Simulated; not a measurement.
# PtTeSe: the cost of one run

Method: DFT r²SCAN+U (U_eff = 4 eV on Pt d), plane waves, PAW, no spin–orbit coupling unless a run says so.

## 1. The structure to begin with

Symmetry: P3m1, No. 156, trigonal system. Conventional cell: a = 3.908 Å, b = 3.908 Å, c = 5.342 Å, α = 90.00°, β = 90.00°, γ = 120.00°. Around Pt (site symmetry 3m) lie 3 Se at 2.59 Å and 3 Te at 2.65 Å. Se (site symmetry 3m) has 3 Pt at 2.59 Å as nearest neighbours. Around Te (site symmetry 3m) lie 3 Pt at 2.65 Å.

Coordinates:

```cif
data_structure
_symmetry_space_group_name_H-M 'P3m1'
_symmetry_Int_Tables_number 156
_cell_length_a 3.9077
_cell_length_b 3.9077
_cell_length_c 5.3424
_cell_angle_alpha 90.000
_cell_angle_beta 90.000
_cell_angle_gamma 120.000
_cell_volume 70.65
loop_
_atom_site_label
_atom_site_type_symbol
_atom_site_symmetry_multiplicity
_atom_site_Wyckoff_symbol
_atom_site_fract_x
_atom_site_fract_y
_atom_site_fract_z
_atom_site_occupancy
Pt1 Pt 1 b 0.33333 0.66667 0.99249 1
Se1 Se 1 c 0.66667 0.33333 0.75490 1
Te1 Te 1 a 0.00000 0.00000 0.25261 1
```

Magnetic order typed: ferromagnetic.

An earlier series on this cell reached its lowest free state from «from atoms, symmetry kept, no search», perhaps among other starts (it ended without moments).

## 2. Random orbitals: single harmonics, second filling

Contents of input.yaml:

```yaml
crystal:
  lattice:
    - [3.9076679, 0.0, 0.0]
    - [-1.95383395, 3.38413967, 0.0]
    - [0.0, 0.0, 5.34241515]
  atoms:
    - { symbol: Pt, position: [0.3333333333, 0.6666666667, 0.99248566], spin: 2.0 }
    - { symbol: Se, position: [0.6666666667, 0.3333333333, 0.75489867] }
    - { symbol: Te, position: [0.0, 0.0, 0.25261467] }
basis:
  ecutwfc: 500
  ecutrho_ratio: 4
kpoints:
  mp_grid: { grid: [6, 6, 4] }
hamiltonian:
  xc: r2scan
  hubbard:
    sites:
      - { site: 0, l: d, u_eff: 4.0, starting_ns: [{ spin: up, occupation_matrix: s0up }, { spin: down, occupation_matrix: s0down }] }
    occupation_matrices:
      s0up:
        matrix:
          - [0.02, 0.0, 0.0, 0.0, 0.0]
          - [0.0, 0.97, 0.0, 0.0, 0.0]
          - [0.0, 0.0, 0.97, 0.0, 0.0]
          - [0.0, 0.0, 0.0, 0.97, 0.0]
          - [0.0, 0.0, 0.0, 0.0, 0.97]
      s0down:
        matrix:
          - [0.02, 0.0, 0.0, 0.0, 0.0]
          - [0.0, 0.97, 0.0, 0.0, 0.0]
          - [0.0, 0.0, 0.02, 0.0, 0.0]
          - [0.0, 0.0, 0.0, 0.02, 0.0]
          - [0.0, 0.0, 0.0, 0.0, 0.97]
    ns_hold: until_converged
scf:
  occupations: { method: gaussian, width: 0.05 }
  lower_state_search: "off"
  max_iter: 150
output:
  forces: true
  stress: true
  eigenvalues: true
  populations: true
  hubbard: { sites: [{ site: 0, l: d }] }
magnetization:
  spin_polarized: true
```

The typed matrices put 0.97 on the chosen orbitals and 0.02 on the others, and are held until the SCF converges, then released.

The run is started by

```console
> dft run input.yaml --threads 4 --pin off --max-ram 6144MiB --backend cpu --events-out ev --progress --plain --runs-dir out
```

What time and memory should one allow on 4 threads of Arm Neoverse V2, shared host?

About 51 s, with a peak of 0.7 GiB.
